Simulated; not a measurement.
## How far is PAW off for SrPb?

```yaml
crystal:
  lattice:
    - [2.50900, -6.11500, 0.00000]
    - [2.50900, 6.11500, 0.00000]
    - [0.00000, 0.00000, 4.64800]
  atoms:
    - { symbol: Sr, position: [0.86800, 0.13200, 0.75000] }
    - { symbol: Sr, position: [0.13200, 0.86800, 0.25000] }
    - { symbol: Pb, position: [0.57800, 0.42200, 0.75000] }
    - { symbol: Pb, position: [0.42200, 0.57800, 0.25000] }
```

Atoms are numbered in the order listed.

The cell is COD entry 1522514, as deposited and not checked against the literature; nothing was relaxed.

No spin–orbit coupling, which matters for the heavy atoms here.

All numbers are computed: DFT, PBE, PAW with the program's default frozen-core files, scalar-relativistic; DFT, PBE, all-electron PAW with datasets made for the crystal, scalar-relativistic; DFT, PBE, all-electron LAPW, scalar-relativistic.

For PAW: a Γ-centred 9×9×9 k mesh, Fermi–Dirac smearing of 0.03 eV, cutoff 420 eV, no spin polarisation. The crystal-made all-electron datasets (AE datasets) take a cutoff of 240 eV at this cell. LAPW targets a basis error of 1 meV/atom. The runs share mesh, smearing and spin set-up. Plane-wave (PAW) pressures include the program's estimate of the Pulay term.

Stress and pressure are positive in compression.

Levels count from the Fermi level.

| quantity | PAW | AE datasets | LAPW |
| --- | --- | --- | --- |
| pressure (GPa) | 2.11 | 2.11 | 2.11 |
| stress xx (GPa) | 1.70 | 1.70 | 1.70 |
| stress yy (GPa) | 2.22 | 2.23 | 2.23 |
| stress zz (GPa) | 2.40 | 2.41 | 2.41 |
| force on Sr1, y (eV/Å) | 0.218 | 0.218 | 0.218 |
| force on Pb3, y (eV/Å) | -0.814 | -0.815 | -0.814 |
| highest filled level at Σ0 (eV) | -1.144 | -1.144 | -1.144 |
| lowest empty level at Σ0 (eV) | 0.210 | 0.210 | 0.210 |
| highest filled level at T (eV) | -0.741 | -0.742 | -0.742 |
| lowest empty level at T (eV) | 1.029 | 1.029 | 1.029 |
| highest filled level at E0 (eV) | -1.579 | -1.580 | -1.580 |
| lowest empty level at E0 (eV) | 0.698 | 0.698 | 0.698 |

PAW's pressure differs from the LAPW value by about 0.01 GPa or less.

Cost: 3 timed runs behind this (inputs of 4 atoms) took 50 s to 2.9 min of wall time each, on one thread of Intel Xeon 6975P-C (Granite Rapids). Launch command: `dft run input.yaml --threads 1 --pin off --max-ram 4096MiB --backend cpu --events-out ev --progress --plain --runs-dir out`. The hosts were shared, so the times are rough. The program was a development build.
